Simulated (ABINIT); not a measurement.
The system is BaH2.

```
Ba H
1.0
     4.46203    0.00000    0.00000
    -2.23101    3.86423    0.00000
     0.00000    0.00000    6.05529
Ba H
2 4
Direct
  0.33333 0.66667 0.25000
  0.66667 0.33333 0.75000
  0.00000 0.00000 0.00000
  0.00000 0.00000 0.50000
  0.66667 0.33333 0.25000
  0.33333 0.66667 0.75000
```

The cell comes from a database or a generator and needn't be the stable form of this composition.

Base run:

- Program: ABINIT 10.8.3 (patched build)
- Functional: RPBE
- Potentials or basis: JTH PAW PBE v2.0
- Cutoff: 680 eV
- k mesh: 7 × 7 × 5
- Occupations: fermi-dirac, width 0.05 eV
- Spin: no spin polarisation

Its results: band gap on the k mesh 2.04 eV, indirect (least direct gap 2.85 eV); pressure 1.4 GPa.

Problem. After a change of settings the same cell gave: band gap on the k mesh 2.26 eV, indirect (least direct gap 3.02 eV); pressure 2.4 GPa. Which change was it?
A. functional from RPBE to WC; cutoff from 680 eV to 816 eV; fine-grid cutoff from 1278.94 eV to 1414.99 eV
B. functional from RPBE to PBEsol; k mesh from 7 × 7 × 5 to 3 × 3 × 2
C. functional from RPBE to revPBE
D. functional from RPBE to HCTH407

Solution. D.

Caveats: this set's barium file shifts pressures by 1.5 GPa and gaps by 0.1 eV against other sets; the PAW data sets were made with another functional, which shifts forces and pressure a little; spin-orbit coupling is left out, which moves the levels of the heavy elements; the mesh misses the band edges, which the band path finds closer together.

Runs at the PBE level aren't shown here.

Wall time of the runs with 6 atoms in the input: PBEsol single point, 25 s; revPBE band structure, 2.2 min; RPBE band structure, 2.2 min; HCTH407 band structure, 2.6 min; WC band structure, 3.6 min. They ran on one thread of Arm Neoverse V1. Launch command: `abinit run.abi > log 2>&1`. Each time covers all that its run computed. The hosts were shared, so the times are rough.
